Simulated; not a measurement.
(100) slab cut from the bulk of Ti3AlC, Pm-3m (No. 221); the slab's formula is Ti3AlC:

```xyz
15
Lattice="4.1789 0.0000 0.0000 0.0000 4.1789 0.0000 0.0000 0.0000 25.4472" Properties=species:S:1:pos:R:3 pbc="T T T"
Ti    2.0894    0.0000    7.5000
Ti    0.0000    2.0894    7.5000
C     2.0894    2.0894    7.5000
Ti    2.0894    2.0894    9.5894
Al    0.0000    0.0000    9.5894
Ti    2.0894    0.0000   11.6789
Ti    0.0000    2.0894   11.6789
C     2.0894    2.0894   11.6789
Ti    2.0894    2.0894   13.7683
Al    0.0000    0.0000   13.7683
Ti    2.0894    0.0000   15.8578
Ti    0.0000    2.0894   15.8578
C     2.0894    2.0894   15.8578
Ti    2.0894    2.0894   17.9472
Al    0.0000    0.0000   17.9472
```

Level of theory: DFT PBE, scalar-relativistic, plane waves, PAW. Cutoff 420 eV; k points 8×8×1 on the computed 15-atom cell (Γ-centred); Gaussian smearing, width 0.10 eV; no spin polarisation. The cell repeats along c with a dipole correction in the vacuum.

Q: What forces act on the atoms?

A:
| atom | Fx (eV/Å) | Fy (eV/Å) | Fz (eV/Å) |
| --- | --- | --- | --- |
| Ti1 | 0.000 | 0.000 | 0.776 |
| Ti2 | 0.000 | 0.000 | 0.776 |
| C3 | 0.000 | 0.000 | -1.640 |
| Ti4 | 0.000 | 0.000 | 0.386 |
| Al5 | 0.000 | 0.000 | -0.283 |
| Ti6 | 0.000 | 0.000 | 0.028 |
| Ti7 | 0.000 | 0.000 | 0.028 |
| C8 | 0.000 | 0.000 | -0.001 |
| Ti9 | 0.000 | 0.000 | 0.109 |
| Al10 | 0.000 | 0.000 | -0.019 |
| Ti11 | 0.000 | 0.000 | 0.190 |
| Ti12 | 0.000 | 0.000 | 0.190 |
| C13 | 0.000 | 0.000 | 0.356 |
| Ti14 | 0.000 | 0.000 | -0.389 |
| Al15 | 0.000 | 0.000 | -0.506 |

Cost: 1 run of about 0.31 core-minutes, on AMD EPYC 9R45 (Zen 5) (shared hosts).